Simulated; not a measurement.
Input and command of a calculation (plane waves; scalar-relativistic PAW potentials unless the input names others):

```yaml
crystal:
  lattice:
    - [2.84202, 0.0, 0.0]
    - [0.0, 2.84202, 0.0]
    - [0.0, 0.0, 2.9916]
  atoms:
    - { symbol: Al, position: [0.0, 0.0, 0.0] }
    - { symbol: Ru, position: [0.5, 0.5, 0.5] }
basis:
  ecutwfc: 420
kpoints:
  mp_grid: { grid: [16, 16, 16] }
hamiltonian:
  xc: pbesol
scf:
  occupations: { method: gaussian, width: 0.15 }
  mixing: { algorithm: anderson, beta: 0.001, ndim: 1 }
  max_iter: 100
output:
  forces: true
  eigenvalues: true
  stress: true
```

```bash
dft run input.yaml --threads 1 --pin off --max-ram 2560MiB --backend cpu --events-out ev --progress --plain --runs-dir out
```

Abridged log:
```
Basis set: ecut = 420 eV, 469 PW (Γ), exchange–correlation on 40×40×40 points (8 copies of the dense FFT grid, shifted against one another)
Bands: 14, of which v1, the nominal top of the filled ones, is band 10 counted from 1 (9 counted from 0)
Symmetry: 16 space group operations
k-points: 405 of 4096
SCF iter   1: F=—  HF=-6342.143414 eV  |F-HF|=—  |Δ(HF+E_count)|=         —  Δρ=9.47e-3  dr2=2.32e-2  ethr=1.77e-3  ⟨swp⟩=5.0  Hψ=29077  notcnv=0
SCF iter   2: F=—  HF=-6342.143369 eV  |F-HF|=—  |Δ(HF+E_count)|=   4.53e-5  Δρ=9.45e-3  dr2=2.32e-2  ethr=1.22e-4  ⟨swp⟩=1.0  Hψ=8930  notcnv=0
SCF iter   3: F=—  HF=-6342.143327 eV  |F-HF|=—  |Δ(HF+E_count)|=   4.21e-5  Δρ=9.45e-3  dr2=2.32e-2  ethr=1.22e-4  ⟨swp⟩=1.0  Hψ=5608  notcnv=0
SCF iter   4: F=—  HF=-6342.143297 eV  |F-HF|=—  |Δ(HF+E_count)|=   2.97e-5  Δρ=9.42e-3  dr2=2.31e-2  ethr=1.22e-4  ⟨swp⟩=1.0  Hψ=5608  notcnv=0
SCF iter   5: F=—  HF=-6342.143273 eV  |F-HF|=—  |Δ(HF+E_count)|=   2.40e-5  Δρ=9.41e-3  dr2=2.30e-2  ethr=1.22e-4  ⟨swp⟩=1.0  Hψ=5608  notcnv=0
SCF iter   6: F=—  HF=-6342.143251 eV  |F-HF|=—  |Δ(HF+E_count)|=   2.22e-5  Δρ=9.40e-3  dr2=2.29e-2  ethr=1.21e-4  ⟨swp⟩=1.0  Hψ=5608  notcnv=0
SCF iter   7: F=—  HF=-6342.143229 eV  |F-HF|=—  |Δ(HF+E_count)|=   2.14e-5  Δρ=9.38e-3  dr2=2.29e-2  ethr=1.21e-4  ⟨swp⟩=1.0  Hψ=5608  notcnv=0
SCF iter   8: F=—  HF=-6342.143208 eV  |F-HF|=—  |Δ(HF+E_count)|=   2.13e-5  Δρ=9.36e-3  dr2=2.28e-2  ethr=1.20e-4  ⟨swp⟩=1.0  Hψ=5608  notcnv=0
   ...
SCF iter  30: F=—  HF=-6342.142761 eV  |F-HF|=—  |Δ(HF+E_count)|=   1.95e-5  Δρ=9.03e-3  dr2=2.11e-2  ethr=1.11e-4  ⟨swp⟩=1.0  Hψ=5608  notcnv=0
SCF iter  31: F=—  HF=-6342.142742 eV  |F-HF|=—  |Δ(HF+E_count)|=   1.94e-5  Δρ=9.01e-3  dr2=2.10e-2  ethr=1.11e-4  ⟨swp⟩=1.0  Hψ=5608  notcnv=0
SCF iter  32: F=—  HF=-6342.142717 eV  |F-HF|=—  |Δ(HF+E_count)|=   2.47e-5  Δρ=9.00e-3  dr2=2.09e-2  ethr=5.26e-6  ⟨swp⟩=1.5  Hψ=13792  notcnv=0
Mixer restart at iter 32: flushing history
iteration 32: the SCF's residuals had fallen too slowly under its mixing. It goes on by minimising its free energy, and can end on another state than longer mixing would; under `scf.algorithm: density_mixing` no SCF does so, but by `scf.convergence.dm_fallback`
SCF iter  33: F=—  HF=-6342.138350 eV  |F-HF|=—  |Δ(HF+E_count)|=   4.37e-3  Δρ=4.23e-3  dr2=3.98e-3  ethr=5.26e-6  ⟨swp⟩=3.4  Hψ=47971  notcnv=0
SCF iter  34: F=—  HF=-6342.137334 eV  |F-HF|=—  |Δ(HF+E_count)|=   1.02e-3  Δρ=2.75e-4  dr2=9.40e-6  ethr=5.26e-6  ⟨swp⟩=3.1  Hψ=29217  notcnv=0
SCF iter  35: F=—  HF=-6342.137330 eV  |F-HF|=—  |Δ(HF+E_count)|=   4.21e-6  Δρ=1.81e-5  dr2=5.30e-8  ethr=5.26e-10  ⟨swp⟩=3.8  Hψ=22925  notcnv=0
SCF iter  36: F=-6342.137330 eV  HF=-6342.137330 eV  |F-HF|=2.15e-10  |Δ(HF+E_count)|=   2.06e-8  Δρ=1.15e-6  dr2=2.97e-10  ethr=2.79e-10  ⟨swp⟩=2.1  Hψ=16900  notcnv=0
SCF iter  37: F=-6342.137330 eV  HF=-6342.137330 eV  |F-HF|=2.17e-10  |Δ(HF+E_count)|=  9.09e-13  Δρ=1.15e-6  dr2=2.99e-10  ethr=1.56e-12  ⟨swp⟩=1.4  Hψ=18203  notcnv=0
SCF 1 converged in 37 iterations: F = -6342.137330 eV  dr2 = 2.99e-10
SCF converged after 37 iterations
Free energy (F): -6342.137330 eV
Harris-Foulkes:  -6342.137330 eV  (|F-HF|=2.17e-10)
Internal energy: -6342.121122 eV  (E = F + TS)
E sigma→0 (E₀):  -6342.129226 eV
Entropy (-TS):   -0.016208 eV (-8.104 meV/atom)
Fermi energy:    18.123810 eV
--- Forces (eV/Å), atoms counted from 1 ---
  atom   1  Al     0.00000000     0.00000000     0.00000000
  atom   2  Ru     0.00000000     0.00000000     0.00000000
--- Stress (GPa, compression-positive) ---
       27.173262       0.000000       0.000000
        0.000000      27.173262       0.000000
        0.000000       0.000000      16.182228
  P = ⅓ Tr σ = 23.5096 GPa (235.096 kbar)
```

One setting here is unusual or wrong in general: mixing far too weak (scf.mixing: not typed → {"algorithm": "anderson", "beta": 0.001, "ndim": 1}). For this cell it did little harm to the result: the run converged in 37 SCF iterations (reference: 6) with an energy at zero smearing within 0.01 meV/atom of the reference's, pressure 23.51 GPa, largest force 0.000 eV/Å, no gap on the mesh. A reference run from the same start on usual settings converged with pressure 23.51 GPa, largest force 0.000 eV/Å, no gap on the mesh.

Time: 34 s on 1 thread of Intel(R) Xeon(R) Processor @ 2.70GHz, on a shared host, peak memory 0.61 GiB.